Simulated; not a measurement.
# TiRu: how the free axis answers a strain

TiRu, Pm-3m, a = 3.066 Å. The structure is a COD entry; whether it is the stable form wasn't checked. The program: r2SCAN, PAW, 500 eV, Γ-centred 14×14×14 mesh on 2 atoms, Gaussian smearing 0.10 eV; no spin polarisation. Series: biaxial strain in the a-b plane, c and atoms relaxed; x is the strain in per cent. y is the change of c in per cent of 3.066 Å.

| x (%) | y (%) |
| --- | --- |
| -3.0 | 1.75 |
| -2.0 | 1.11 |
| -1.0 | 0.53 |
| 0.0 | 0.00 |
| 1.0 | -0.51 |
| 2.0 | ? |
| 3.0 | -1.41 |

Fit y = c1 x + c2 x² to the other rows, say what c1 measures, and predict the missing y.

Least squares on the rows shown. y = −0.5247 x + 0.01846 x². With no stress along c, c1 = −2C12/C11 = -0.525. At x = 2.0 the fit asked for gives -0.98 %. The run gave -0.98 %, the same to the digits shown.

Time and hardware: 7 of the runs behind this (inputs of 2 atoms) took 9.9 to 84 s of wall time each (median 76 s), on one thread (processor not recorded). The program was a development build.
